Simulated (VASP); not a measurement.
# Cu2Se (Berzelianite) (F-43m) in VASP: further runs

Runs on Cu2Se (Berzelianite). Level: PBE. Tasks: single point.

Program: VASP 6.6.1. These are calculated values, not measurements. Logs are shortened: lines on timing, memory, paths and dates and some standing lists are left out, and cuts for length are marked.

## (1) The crystal as given

The structure is cubic, space group F-43m (No. 216). The conventional cell has a = 5.840 Å, b = 5.840 Å, c = 5.840 Å, α = 90.00°, β = 90.00°, γ = 90.00°. Se (site symmetry -43m) has 4 Cu at 2.53 Å as nearest neighbours. Cu (site symmetry -43m) is surrounded by 4 Cu at 2.53 Å. Around Cu (site symmetry -43m) lie 4 Se at 2.53 Å and 4 Cu at 2.53 Å.

## (2) Single point, PBE, spin-orbit coupling, no magnetisation

INCAR

```
ALGO = Normal ; EDIFF = 1E-7
ENCUT = 280 ; GGA = PE
GGA_COMPAT = False ; ISIF = 2
ISMEAR = 0 ; LASPH = True
LCHARG = False ; LMAXMIX = 4
LORBIT = 11 ; LREAL = False
LSORBIT = True ; LWAVE = False
MAGMOM = 0 0 0 0 0 0 0 0 0 ; NBANDS = 44
NELM = 100 ; PREC = Accurate
SIGMA = 0.02
```

KPOINTS

```
k-points
0
Gamma
  3 3 3
```

POSCAR

```
Cu2Se
1.0
    0.0000000000      2.9200000000      2.9200000000
    2.9200000000      0.0000000000      2.9200000000
    2.9200000000      2.9200000000      0.0000000000
Se Cu
1 2
Direct
    0.0000000000      0.0000000000      0.0000000000
    0.5000000000      0.5000000000      0.5000000000
    0.7500000000      0.7500000000      0.7500000000
```

Potentials or basis: VASP PAW PBE potentials, release 64 (Se, Cu).

The run is started by

```
$ cat potpaw_PBE.64/Se/POTCAR potpaw_PBE.64/Cu/POTCAR > POTCAR
$ mpirun -np 1 vasp_ncl > vasp.out
```

OUTCAR:

```text
EDIFF = 1E-7
   ENCUT = 280
   GGA = PE
   ISIF = 2
   ISMEAR = 0
   LASPH = True
   LORBIT = 11
   LREAL = False
   LSORBIT = True
   NELM = 100
   PREC = Accurate

 Found      5 irreducible k-points:

 Following reciprocal coordinates:
            Coordinates               Weight
  0.000000  0.000000  0.000000      1.000000
  0.333333  0.000000  0.000000      4.000000
 -0.333333  0.000000  0.000000      4.000000
  0.333333  0.333333  0.000000      6.000000
 -0.333333  0.333333  0.000000     12.000000
   k-points           NKPTS =      5   k-points in BZ     NKDIM =      5   number of bands    NBANDS=     44
   number of dos      NEDOS =    301   number of ions     NIONS =      3
   total plane-waves  NPLWV =  13824
   dimension x,y,z NGX =    24 NGY =   24 NGZ =   24
   dimension x,y,z NGXF=    48 NGYF=   48 NGZF=   48
   ions per type =               1   2
   NGX,Y,Z   is equivalent  to a cutoff of   9.66,  9.66,  9.66 a.u.
   NGXF,Y,Z  is equivalent  to a cutoff of  19.32, 19.32, 19.32 a.u.
 SYSTEM =  unknown system
   PREC   = accura    normal or accurate (medium, high low for compatibility)
   ISTART =      0    job   : 0-new  1-cont  2-samecut
   ICHARG =      2    charge: 1-file 2-atom 10-const
   ISPIN  =      1    spin polarized calculation?
   LNONCOLLINEAR =      T non collinear calculations
   LSORBIT =      T    spin-orbit coupling
   LASPH  =      T    aspherical Exc in radial PAW
   ENCUT  =  280.0 eV  20.58 Ry    4.54 a.u.   5.63  5.63  5.63*2*pi/ulx,y,z
   NELM   =    100;   NELMIN=  2; NELMDL= -5     # of ELM steps
   EDIFF  = 0.1E-06   stopping-criterion for ELM
   LREAL  =      F    real-space projection
   EDIFFG = 0.1E-05   stopping-criterion for IOM
   NSW    =      0    number of steps for IOM
   IBRION =     -1    ionic relax: 0-MD 1-quasi-New 2-CG
   NFREE  =      0    steps in history (QN), initial steepest desc. (CG)
   ISIF   =      2    stress and relaxation
   ISYM   =      2    0-nonsym 1-usesym 2-fastsym
   POTIM  = 0.5000    time-step for ionic-motion
   TEBEG  =    0.0;   TEEND  =   0.0 temperature during run
   PSTRESS=    0.0 pullay stress
   NELECT =      28.0000    total number of electrons
   NUPDOWN=      -1.0000    fix difference up-down
   EMIN   =  10.00;   EMAX   =-10.00  energy-range for DOS
   EFERMI =   0.00;   METHOD = LEGACY
   ISMEAR =     0;   SIGMA  =   0.02  broadening in eV -4-tet -1-fermi 0-gaus
   EFERMI_NEDOS =   21; number of points for ismear=-14 and -15
   IALGO  =     38    algorithm
   IMIX   =      4    mixing-type and parameters
     AMIX     =   0.40;   BMIX     =  1.00
     AMIX_MAG =   1.60;   BMIX_MAG =  1.00
  volume/ion in A,a.u.               =      16.60       112.01
  Fermi-wavevector in a.u.,A,eV,Ry     =   1.351247  2.553486 24.842439  1.825868
  Thomas-Fermi vector in A             =   2.478684
[... 261 lines left out ...]
  in kB      -40.4142850    -40.4142850    -40.4142850      0.0000000      0.0000000      0.0000000
  external PRESSURE =     -40.4142850 kB  Pullay stress =       0.0000000 kB

 VOLUME and BASIS-vectors are now :
 -----------------------------------------------------------------------------
  energy-cutoff  :      280.00
  volume of cell :       49.79
      direct lattice vectors                 reciprocal lattice vectors
     0.000000000  2.920000000  2.920000000    -0.171232877  0.171232877  0.171232877
     2.920000000  0.000000000  2.920000000     0.171232877 -0.171232877  0.171232877
     2.920000000  2.920000000  0.000000000     0.171232877  0.171232877 -0.171232877

 POSITION                                       TOTAL-FORCE (eV/Angst)
 -----------------------------------------------------------------------------------
      0.00000      0.00000      0.00000         0.000000     -0.000000      0.000000
      2.92000      2.92000      2.92000        -0.000000     -0.000000     -0.000000
      4.38000      4.38000      4.38000         0.000000      0.000000     -0.000000
 -----------------------------------------------------------------------------------
    total drift:                                0.000000      0.000000      0.000000

  FREE ENERGIE OF THE ION-ELECTRON SYSTEM (eV)
  ---------------------------------------------------
  free  energy   TOTEN  =       -10.5086427920 eV

  energy  without entropy=      -10.5071886870  energy(sigma->0) =      -10.50791574

 Spin-Orbit-Coupling matrix elements

 Ion:    1  E_soc:     -0.0453096
 l=   1
     0.0000000    -0.0075346    -0.0075346
    -0.0075346     0.0000000    -0.0075346
    -0.0075346    -0.0075346     0.0000000
 l=   2
     0.0000000    -0.0000043     0.0000000    -0.0000043    -0.0000127
    -0.0000043     0.0000000    -0.0000095    -0.0000043    -0.0000032
     0.0000000    -0.0000095     0.0000000    -0.0000095     0.0000000
    -0.0000043    -0.0000043    -0.0000095     0.0000000    -0.0000032
    -0.0000127    -0.0000032     0.0000000    -0.0000032     0.0000000
 l=   3
     0.0000000     0.0000000     0.0000000     0.0000000     0.0000000     0.0000000     0.0000000
     0.0000000     0.0000000     0.0000000     0.0000000     0.0000000     0.0000000     0.0000000
     0.0000000     0.0000000     0.0000000     0.0000000     0.0000000     0.0000000     0.0000000
     0.0000000     0.0000000     0.0000000     0.0000000     0.0000000     0.0000000     0.0000000
[... 29 lines left out ...]
 l=   2
     0.0000000    -0.0001203     0.0000000    -0.0001203    -0.0013211
    -0.0001203     0.0000000    -0.0009908    -0.0001203    -0.0003303
     0.0000000    -0.0009908     0.0000000    -0.0009908     0.0000000
    -0.0001203    -0.0001203    -0.0009908     0.0000000    -0.0003303
    -0.0013211    -0.0003303     0.0000000    -0.0003303     0.0000000
 l=   3
     0.0000000     0.0000000     0.0000000     0.0000000     0.0000000     0.0000000     0.0000000
     0.0000000     0.0000000     0.0000000     0.0000000     0.0000000     0.0000000     0.0000000
     0.0000000     0.0000000     0.0000000     0.0000000     0.0000000     0.0000000     0.0000000
     0.0000000     0.0000000     0.0000000     0.0000000     0.0000000     0.0000000     0.0000000
     0.0000000     0.0000000     0.0000000     0.0000000     0.0000000     0.0000000     0.0000000
     0.0000000     0.0000000     0.0000000     0.0000000     0.0000000     0.0000000     0.0000000
     0.0000000     0.0000000     0.0000000     0.0000000     0.0000000     0.0000000     0.0000000

 total charge

# of ion       s       p       d       tot
------------------------------------------
    1        1.447   2.303   0.053   3.803
    2        0.320   0.213   9.331   9.864
    3        0.379   0.364   9.233   9.976
--------------------------------------------------
tot          2.146   2.880  18.617  23.643

 magnetization (x)

# of ion       s       p       d       tot
------------------------------------------
    1        0.000  -0.000  -0.000   0.000
    2       -0.000   0.000  -0.000  -0.000
    3        0.000   0.000  -0.000  -0.000
--------------------------------------------------
tot         -0.000   0.000  -0.000  -0.000

 magnetization (y)

# of ion       s       p       d       tot
------------------------------------------
    1        0.000  -0.000   0.000   0.000
    2       -0.000  -0.000   0.000  -0.000
    3        0.000  -0.000  -0.000   0.000
--------------------------------------------------
tot          0.000  -0.000  -0.000   0.000

 magnetization (z)

# of ion       s       p       d       tot
------------------------------------------
    1        0.000  -0.000   0.000   0.000
    2        0.000  -0.000   0.000   0.000
    3        0.000  -0.000   0.000   0.000
--------------------------------------------------
tot          0.000  -0.000   0.000   0.000
```

OSZICAR:

```text
N       E                     dE             d eps       ncg     rms          rms(c)
DAV:   1     0.188431921305E+03    0.18843E+03   -0.79269E+03   448   0.108E+03
DAV:   2     0.712313038456E+01   -0.18131E+03   -0.17122E+03   444   0.279E+02
[... 11 lines left out ...]
DAV:  14    -0.105086482311E+02    0.40283E-05   -0.85965E-05   596   0.124E-01    0.214E-02
DAV:  15    -0.105086461388E+02    0.20923E-05   -0.12425E-05   708   0.647E-02    0.163E-02
DAV:  16    -0.105086458466E+02    0.29221E-06   -0.29214E-05   572   0.189E-01    0.155E-02
DAV:  17    -0.105086431804E+02    0.26662E-05   -0.13191E-05   580   0.150E-01    0.586E-03
DAV:  18    -0.105086428526E+02    0.32780E-06   -0.13108E-06   624   0.398E-02    0.202E-03
DAV:  19    -0.105086427920E+02    0.60668E-07   -0.12418E-07   320   0.102E-02
   1 F= -.10508643E+02 E0= -.10507916E+02  d E =-.145411E-02  mag=    -0.0000    -0.0000    -0.0000
```

It took 27 s on 1 thread of Intel Xeon Platinum 8488C (Sapphire Rapids), shared host; peak memory 0.19 GiB.

The run converged, but a check on its numbers failed (symmetry, net force, bounds or a known fault of this set-up), so they aren't taken as properties of the crystal.

Caveat: the k mesh is coarse (spacing up to 0.62 Å⁻¹), so the values aren't converged; the cutoff lies under the usual one of these potentials, so the numbers hold a large basis-set error; the run has no spin polarisation.

## (3) Single point, PBE, spin-orbit coupling, no magnetisation

INCAR, as its differences from that of step 2:

```diff
@@ -1,3 +1,3 @@
 ALGO = Normal ; EDIFF = 1E-7
-ENCUT = 280 ; GGA = PE
+ENCUT = 340 ; GGA = PE
 GGA_COMPAT = False ; ISIF = 2
```

KPOINTS is that of step 2.

POSCAR is that of step 2.

Potentials or basis: VASP PAW PBE potentials, release 64 (Se, Cu).

The run is started by

```
$ cat potpaw_PBE.64/Se/POTCAR potpaw_PBE.64/Cu/POTCAR > POTCAR
$ mpirun -np 1 vasp_ncl > vasp.out
```

Wall time 46 s (1 thread of Intel Xeon Platinum 8488C (Sapphire Rapids), shared host); peak memory 0.24 GiB.

These settings aren't checked as converged: the numbers below hold their error.

What came out:

```
Free energy                                           : -10.5519 eV
Pressure                                              : 0.1 GPa
Valence electrons inside the program's atomic spheres : Se 3.80; Cu 9.85, 9.96
```

Caveat: the k mesh is coarse (spacing up to 0.62 Å⁻¹), so the values aren't converged; the cutoff is under 1.25 times the usual one of these potentials, so pressure, stress and relaxed cells hold a basis-set (Pulay) error; the run has no spin polarisation.

## (4) Single point, PBE, spin-orbit coupling, no magnetisation

INCAR, as its differences from that of step 3:

```diff
@@ -1,3 +1,3 @@
 ALGO = Normal ; EDIFF = 1E-7
-ENCUT = 340 ; GGA = PE
+ENCUT = 460 ; GGA = PE
 GGA_COMPAT = False ; ISIF = 2
```

KPOINTS is that of step 3.

POSCAR is that of step 3.

The run is started by

```
$ cat potpaw_PBE.64/Se/POTCAR potpaw_PBE.64/Cu/POTCAR > POTCAR
$ mpirun -np 1 vasp_ncl > vasp.out
```

Wall time 58 s (1 thread of Intel Xeon Platinum 8488C (Sapphire Rapids), shared host); peak memory 0.28 GiB.

The run converged, but some of its settings lie outside the range that counts as converged, so its numbers aren't taken as properties of the crystal.

What came out:

| Quantity | Value |
| --- | --- |
| Free energy | -10.5416 eV |
| Pressure | -0.1 GPa |
| Valence electrons inside the program's atomic spheres | Se 3.80; Cu 9.86, 9.96 |

Caveat: the k mesh is coarse (spacing up to 0.62 Å⁻¹), so the values aren't converged; the run has no spin polarisation.

## (5) Single point, PBE, spin-orbit coupling, no magnetisation

INCAR, as its differences from that of step 4:

```diff
@@ -1,3 +1,3 @@
 ALGO = Normal ; EDIFF = 1E-7
-ENCUT = 460 ; GGA = PE
+ENCUT = 340 ; GGA = PE
 GGA_COMPAT = False ; ISIF = 2
```

KPOINTS

```
k-points
0
Gamma
  4 4 4
```

POSCAR is that of step 4.

The run is started by

```
$ cat potpaw_PBE.64/Se/POTCAR potpaw_PBE.64/Cu/POTCAR > POTCAR
$ mpirun -np 1 vasp_ncl > vasp.out
```

Run time: 64 s. Hardware: 1 thread of Intel Xeon Platinum 8488C (Sapphire Rapids), shared host; peak memory 0.24 GiB.

The run converged, but some of its settings lie outside the range that counts as converged, so its numbers aren't taken as properties of the crystal.

What came out:

| Property | Result |
| --- | --- |
| Free energy | -10.7945 eV |
| Pressure | -0.7 GPa |
| Valence electrons inside the program's atomic spheres | Se 3.78; Cu 9.86, 9.97 |

Caveat: the k mesh is coarse (spacing up to 0.47 Å⁻¹), so the values aren't converged; the cutoff is under 1.25 times the usual one of these potentials, so pressure, stress and relaxed cells hold a basis-set (Pulay) error; the run has no spin polarisation.
